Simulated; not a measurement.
# InRh (Pm-3m): further runs, part 3 of 3

The steps go on from the part before.

**5. Relaxation of cell and atoms, PBEsol+D4**

Input file input.yaml:

```yaml
crystal:
  lattice:
    - [3.196, 0.0, 0.0]
    - [0.0, 3.196, 0.0]
    - [0.0, 0.0, 3.196]
  atoms:
    - { symbol: In, position: [0.5, 0.5, 0.5] }
    - { symbol: Rh, position: [0.0, 0.0, 0.0] }
hamiltonian:
  xc: pbesol
  pseudopotentials: { kind: paw }
  dispersion: d4
kpoints:
  mp_grid: { grid: [8, 8, 8] }
scf:
  occupations: { method: fermi_dirac, width: 0.05 }
output:
  forces: true
  stress: true
  eigenvalues: true
  write_density: true
  write_potential: true
  elf: true
  volumetric_format: npy
relax:
  f_tol: 0.01
  max_steps: 40
  cell: { stress_tol: 0.05 }
```

Potentials or basis: built-in PAW.

Started as:

```sh
dft run input.yaml --threads 2 --pin off --max-ram 5632MiB --backend cpu --events-out ev --progress --plain --runs-dir out
```

Log:

```text
Warning: RAYON_NUM_THREADS=2 ignored (pool sized by the plan → 2); use --threads N
Engine: dft, x86_64-unknown-linux-gnu
Pseudopotentials: kind: paw
Pseudopotential: In, paw, valence charge 13, recommended cutoff 420 eV (normal), In.paw
Pseudopotential: Rh, paw, valence charge 17, recommended cutoff 420 eV (normal), Rh.paw
Functional definition: PBEsol
  exchange = pbesol_x
  correlation = pbesol_c
Crystal: 2 atoms, lattice volume = 32.645 Å³
Basis set: ecut = 420 eV, 619 PW (Γ), exchange–correlation on 48×48×48 points (8 copies of the dense FFT grid, shifted against one another)
Bands: 19, of which v1, the nominal top of the filled ones, is band 15 counted from 1 (14 counted from 0)
Symmetry: 48 space group operations
Space group: Pm-3m (ITA 221), of the structure as read, at distance tolerance 3.2e-5 Å
k-points: 35 of 512
Non-local potential: In, projectors of the file, l = 0: 2, l = 1: 2, l = 2: 2, l = 3: 2
Non-local potential: Rh, projectors of the file, l = 0: 3, l = 1: 2, l = 2: 2, l = 3: 1
PAW form: soft (Blöchl's): semilocal exchange-correlation on the pseudo side does not see the compensation charge
PAW frozen core: In, regenerated for the run's functional, and the local potential with it (the file was generated under x = pbe(κ = 0.804, μ = 0.2195149727645171), c = pbe(β = 0.06672455060314922))
PAW frozen core: Rh, regenerated for the run's functional, and the local potential with it (the file was generated under x = pbe(κ = 0.804, μ = 0.2195149727645171), c = pbe(β = 0.06672455060314922))
PAW one-centre angular grid: In, 590 points (default); XC on 64 Gauss nodes
PAW one-centre angular grid: Rh, 590 points (default); XC on 64 Gauss nodes
Initial density: superposition of atomic densities (neutral atoms: chi_scale 0, normalization atom), corrected by the library's trained network
Initial wavefunctions: pseudopotential atomic-orbital guess
Functional: x = pbesol(κ = 0.804, μ = 0.12345679012345678), c = pbesol(β = 0.046)
SCF iter   1: F=—  HF=-11865.787625 eV  |F-HF|=—  |Δ(HF+E_count)|=         —  Δρ=1.04e-2  dr2=4.23e-2  ethr=1.77e-3  ⟨swp⟩=5.8  Hψ=2916  notcnv=0
preconditioner: auto → none  [metal: Δε(μ)=0.054 eV  Ē_g=13.651 eV  σ=0.050 eV  W_gap=0.26  n_scr=6 (ndim 8)  ℏωp=30.5 eV  f_vac=0.000  D(μ)=1.42/eV (n_scr^D=18)  sad-step TF]
SCF iter   2: F=—  HF=-11865.782102 eV  |F-HF|=—  |Δ(HF+E_count)|=   5.52e-3  Δρ=5.90e-3  dr2=1.58e-2  ethr=1.41e-4  ⟨swp⟩=1.7  Hψ=985  notcnv=0
SCF iter   3: F=—  HF=-11865.778953 eV  |F-HF|=—  |Δ(HF+E_count)|=   3.15e-3  Δρ=1.09e-3  dr2=2.68e-4  ethr=5.26e-5  ⟨swp⟩=2.0  Hψ=925  notcnv=0
SCF iter   4: F=—  HF=-11865.778844 eV  |F-HF|=—  |Δ(HF+E_count)|=   1.09e-4  Δρ=2.03e-4  dr2=1.49e-5  ethr=8.92e-7  ⟨swp⟩=2.0  Hψ=899  notcnv=0
SCF iter   5: F=—  HF=-11865.778841 eV  |F-HF|=—  |Δ(HF+E_count)|=   3.61e-6  Δρ=4.52e-5  dr2=3.52e-7  ethr=4.97e-8  ⟨swp⟩=2.2  Hψ=1073  notcnv=0
SCF iter   6: F=-11865.778841 eV  HF=-11865.778841 eV  |F-HF|=1.23e-9  |Δ(HF+E_count)|=   1.28e-8  Δρ=5.93e-6  dr2=4.79e-9  ethr=3.33e-10  ⟨swp⟩=8.9  Hψ=4545  notcnv=0
SCF 1 converged in 6 iterations: F = -11865.778841 eV  dr2 = 4.79e-9
relax step   1: F+E_penalty+E_count = -11865.77884088 eV  Δ(F+E_penalty+E_count) = +0.000e0 eV  max|allowed force component| = 5.456e-30 eV/Å  Δτ_max = 0.0000 Å  P = -4.521 GPa  Ω = 32.645 Å³  (6 SCF iters, dr2 threshold 1.00e-7 eV, accepted)
Crystal: 2 atoms, lattice volume = 30.600 Å³
Initial density: handed on by an earlier stage of this run
Initial wavefunctions: those handed on with the density
iter 1 solved again at ethr=3.05e-5 eV; its pass at ethr=3.10e-3 eV (dr2=9.14e-3 eV) is discarded
SCF iter   1: F=—  HF=-11865.765069 eV  |F-HF|=—  |Δ(HF+E_count)|=         —  Δρ=5.10e-3  dr2=9.31e-3  ethr=3.05e-5  ⟨swp⟩=1.0  Hψ=3780  notcnv=0
preconditioner: auto → none  [metal: Δε(μ)=0.063 eV  Ē_g=14.192 eV  σ=0.050 eV  W_gap=0.30  n_scr=6 (ndim 8)  ℏωp=31.5 eV  f_vac=0.000  D(μ)=1.31/eV (n_scr^D=6)]
[... 34 lines left out ...]
Initial wavefunctions: pseudopotential atomic-orbital guess (no wavefunctions were taken with the density)
iter 1 solved again at ethr=6.36e-9 eV; its pass at ethr=3.10e-3 eV (dr2=1.91e-6 eV) is discarded
SCF iter   1: F=—  HF=-11865.790938 eV  |F-HF|=—  |Δ(HF+E_count)|=         —  Δρ=6.24e-5  dr2=2.20e-7  ethr=6.36e-9  ⟨swp⟩=4.0  Hψ=5087  notcnv=0
SCF iter   2: F=—  HF=-11865.790932 eV  |F-HF|=—  |Δ(HF+E_count)|=   5.40e-6  Δρ=2.76e-5  dr2=3.77e-8  ethr=7.32e-10  ⟨swp⟩=2.9  Hψ=1347  notcnv=0
SCF iter   3: F=—  HF=-11865.790932 eV  |F-HF|=—  |Δ(HF+E_count)|=   2.23e-8  Δρ=6.44e-6  dr2=1.85e-9  ethr=1.26e-10  ⟨swp⟩=2.8  Hψ=1163  notcnv=0
SCF iter   4: F=—  HF=-11865.790932 eV  |F-HF|=—  |Δ(HF+E_count)|=   1.67e-9  Δρ=8.41e-7  dr2=9.27e-11  ethr=6.16e-12  ⟨swp⟩=2.6  Hψ=1215  notcnv=0
iter 5 did not close the SCF: its close was put off for the readings that it lacked (scf_convergence_deferred on its scf_iter line)
SCF iter   5: F=-11865.790932 eV  HF=-11865.790932 eV  |F-HF|=7.28e-12  |Δ(HF+E_count)|=  2.18e-11  Δρ=2.25e-7  dr2=4.93e-12  ethr=1.00e-12  ⟨swp⟩=1.0  Hψ=665  notcnv=0
SCF iter   6: F=-11865.790932 eV  HF=-11865.790932 eV  |F-HF|=1.82e-12  |Δ(HF+E_count)|=  5.46e-12  Δρ=9.63e-9  dr2=1.73e-14  ethr=1.00e-12  ⟨swp⟩=3.9  Hψ=2653  notcnv=0
SCF 5 converged in 6 iterations: F = -11865.790932 eV  dr2 = 1.73e-14
relax step   5: F+E_penalty+E_count = -11865.79093224 eV  Δ(F+E_penalty+E_count) = +4.972e-4 eV  max|allowed force component| = 7.152e-29 eV/Å  Δτ_max = 0.0000 Å  P = +0.029 GPa  Ω = 31.805 Å³  stress off target by 2.85e-2 GPa  SCF on the basis re-selected at this cell (its energy is not comparable with the rows above)  (6 SCF iters)
basis re-selected at this cell: Δ(F+E_penalty+E_count) = +4.972e-4 eV, ΔP = +0.008 GPa vs the last step (what re-selecting the basis moved, of the pressure what is left beyond the Pulay correction that the steps carried, after the strain that the cell walked since its last selection, with what the two solves' SCF thresholds leave and, on support functions, any second-order correction that the steps lacked; it is no measure of the basis error at this ecutwfc). This SCF's stress stands 2.85e-2 GPa from its target on what of the cell is left free (relax.cell.stress_tol is 5.00e-2 GPa) and its largest allowed force component is 7.15e-29 eV/Å (relax.f_tol is 1.00e-2 eV/Å): within both
SCF converged after 6 iterations
Free energy (F): -11865.790932 eV
Harris-Foulkes:  -11865.790932 eV  (|F-HF|=1.82e-12)
Internal energy: -11865.780566 eV  (E = F + TS)
E sigma→0 (E₀):  -11865.785749 eV
Entropy (-TS):   -0.010367 eV (-5.183 meV/atom)
Fermi energy:    18.674810 eV
--- Per-component energies (eV) ---
  E_band       = -61.180194
  E_kinetic    = 824.422056
  E_local      = -2571.642880  (includes V_loc(G=0)·N_el)
  E_nonlocal   = 728.501620
  E_hartree    = 958.999071
  E_xc         = -435.884884
  E_vxc        = -380.381950  (∫ρ·V_xc dr)
  E_paw        = -7611.458208  (= ΣΔE_a)
  E_vpaw       = -580.078037  (= ΣTr[D̂ρ^β])
  E_aug_tail   = 0.000857  (compensation charges beyond the density's cutoff)
  E_ewald      = -3758.462036
  E_disp       = -0.768264  (pairwise vdW)
  E_core_change = 0.512102  (= ΣΔE_core)
  E_smearing   = -0.010367  (= −TS)
  E_closure    = -0.000000  (closes the sum)
  Σ components = -11865.790932   (vs F -11865.790932, Δ=0.00e0)
--- Forces (eV/Å), atoms counted from 1 ---
  atom   1  In     0.00000000     0.00000000    -0.00000000
  atom   2  Rh    -0.00000000     0.00000000     0.00000000
  max |Σ_I F_I| component: 1.43e-28 eV/Å
--- Stress (GPa, compression-positive) ---
        0.028549       0.000000      -0.000000
        0.000000       0.028549      -0.000000
       -0.000000      -0.000000       0.028549
  P = ⅓ Tr σ = 0.0285 GPa (0.285 kbar)
--- Band table (eV; the first three rows and the last of 35) ---
  k-point 0: bands = ["-59.5064", "-27.4502", "-27.4502", "-27.4502", "3.6333", "3.6333", "4.1819", "4.1819", "4.1819", "7.9334", "15.1333", "15.1333", "17.3947", "17.3947", "17.3947", "23.2609", "23.2609", "23.2609", "29.9832"]
  k-point 1: bands = ["-59.5057", "-27.4615", "-27.4495", "-27.4495", "3.6467", "3.7021", "4.1628", "4.1628", "4.1890", "8.2076", "15.1284", "15.1618", "17.1070", "17.1070", "17.3754", "21.8907", "23.8841", "23.8841", "30.2015"]
  k-point 2: bands = ["-59.5042", "-27.4884", "-27.4477", "-27.4477", "3.6792", "3.8672", "4.1169", "4.1169", "4.2062", "9.0220", "14.9710", "15.1163", "16.5419", "16.5419", "17.3289", "19.8335", "25.4554", "25.4554", "29.6624"]
  k-point 34: bands = ["-59.4936", "-27.5113", "-27.5113", "-27.5113", "3.8370", "3.8370", "3.8370", "4.4744", "4.4744", "13.6775", "13.6775", "13.6775", "18.1852", "18.1852", "19.0191", "22.9869", "22.9869", "22.9869", "24.4752"]
--- Relaxed structure (4 steps of the walk, 3 accepted, 1 SCFs on fresh bases) ---
  F+E_penalty+E_count = -11865.79093224 eV   max|allowed force component| = 7.152e-29 eV/Å   (the final SCF, on the basis selected at the relaxed cell)
  cell:  # Å, volume = 31.8048 Å³
    - [3.1683331922536606, 4.49383653690355e-34, -3.2098832406453945e-35]
    - [6.419766481290786e-34, 3.1683331922536606, -3.209883240645393e-35]
    - [-3.2098832406453945e-35, -3.209883240645393e-35, 3.1683331922536606]
  atoms:
    - { symbol: In, position: [0.5000000000000001, 0.5000000000000001, 0.5000000000000001] }
    - { symbol: Rh, position: [-5.352219694802895e-49, -9.990810096965405e-49, -1.5699844438088493e-48] }
```

rho_z.tsv:

```text
# z_ang	rho[e/angstrom^3]
# format = dft-planar-average/11
# lattice	3.168333192	0.000000000	-0.000000000
# lattice	0.000000000	3.168333192	-0.000000000
# lattice	-0.000000000	-0.000000000	3.168333192
# sites	2
# site	49	1.584166596	1.584166596	1.584166596
# site	45	-0.000000000	-0.000000000	-0.000000000
0.000000	1.630312e0
0.132014	1.558401e0
0.264028	1.358132e0
0.396042	1.080956e0
0.528056	8.038202e-1
0.660069	5.912431e-1
[... 16 lines left out ...]
2.904305	1.358132e0
3.036319	1.558401e0
```

Run time: 4.5 s. Hardware: 2 threads of Intel Xeon Platinum 8375C at 2.90GHz (Ice Lake), shared host; peak memory 0.39 GiB.

What came out:

- Free energy: -11865.7909 eV
- Relaxed volume: 15.90 Å³/atom
- Relaxed cell: a = 3.168 Å, b = 3.168 Å, c = 3.168 Å, α = 90.00°, β = 90.00°, γ = 90.00°
- Space group after relaxing (to 0.05 Å): Pm-3m (No. 221)
- Energy gained by relaxing: 6.0 meV/atom
- Ionic steps: 4
- Pressure after relaxing: 0.0 GPa
- Band gap on the k mesh: none (metal or under the smearing width)

The path:
| step | energy change (eV) | largest force (eV/Å) | volume (Å³) |
| --- | --- | --- | --- |
| 1 | 0.0000 | 0.0000 | 32.65 |
| 2 | -0.0125 | 0.0000 | 31.87 |
| 3 | -0.0126 | 0.0000 | 31.80 |
| 4 | -0.0121 | 0.0000 | 31.80 |

Final structure:
```xyz
2
Lattice="3.1683 0.0000 0.0000 0.0000 3.1683 0.0000 0.0000 0.0000 3.1683" Properties=species:S:1:pos:R:3 pbc="T T T"
In    1.5842    1.5842    1.5842
Rh    0.0000    0.0000    0.0000
```

Levels at points of the mesh, in eV from the Fermi level:
| k point | band 12 | band 13 | band 14 | band 15 | band 16 | band 17 | band 18 | band 19 |
| --- | --- | --- | --- | --- | --- | --- | --- | --- |
| (0.00, 0.00, 0.00) | -3.54 | -1.28 | -1.28 | -1.28 | 4.59 | 4.59 | 4.59 | 11.31 |
| (0.00, 0.00, -0.50) | -3.58 | -2.76 | -2.76 | -1.41 | 0.03 | 10.20 | 11.00 | 11.00 |
| (0.00, -0.50, -0.50) | -2.48 | -2.48 | -1.86 | -1.86 | -0.55 | 3.08 | 3.72 | 10.12 |
| (-0.50, -0.50, -0.50) | -5.00 | -0.49 | -0.49 | 0.34 | 4.31 | 4.31 | 4.31 | 5.80 |

Caveat: the plane-wave basis is chosen anew once the cell has moved, so the energies of steps on either side of that aren't comparable; pairwise dispersion overbinds metals, which lowers pressure and volume; the PAW data sets come from PBE, with cores solved anew for the run's functional, which leaves a small shift of forces and pressure.

**6. The runs side by side**

```csv
level,gap on the mesh (eV),pressure (GPa),relaxed volume (Å³/atom)
PBEsol,none,0.0,16.22
PBEsol+D3(BJ),none,0.0,15.72
PBEsol+D3(BJ)-ATM,none,0.0,15.82
PBEsol+D4,none,0.0,15.90
```

Alike in all rows: task relaxation of cell and atoms; potentials or basis built-in PAW; no spin polarisation; cell relaxed; k mesh 8 × 8 × 8; cutoff (eV) 420; smearing fermi-dirac 0.05 eV.

Caveats: the plane-wave basis is chosen anew once the cell has moved, so the energies of steps on either side of that aren't comparable; the PAW data sets come from PBE, with cores solved anew for the run's functional, which leaves a small shift of forces and pressure; pairwise dispersion overbinds metals, which lowers pressure and volume (some runs).

Absolute energies hang on the potentials; compare differences alone.
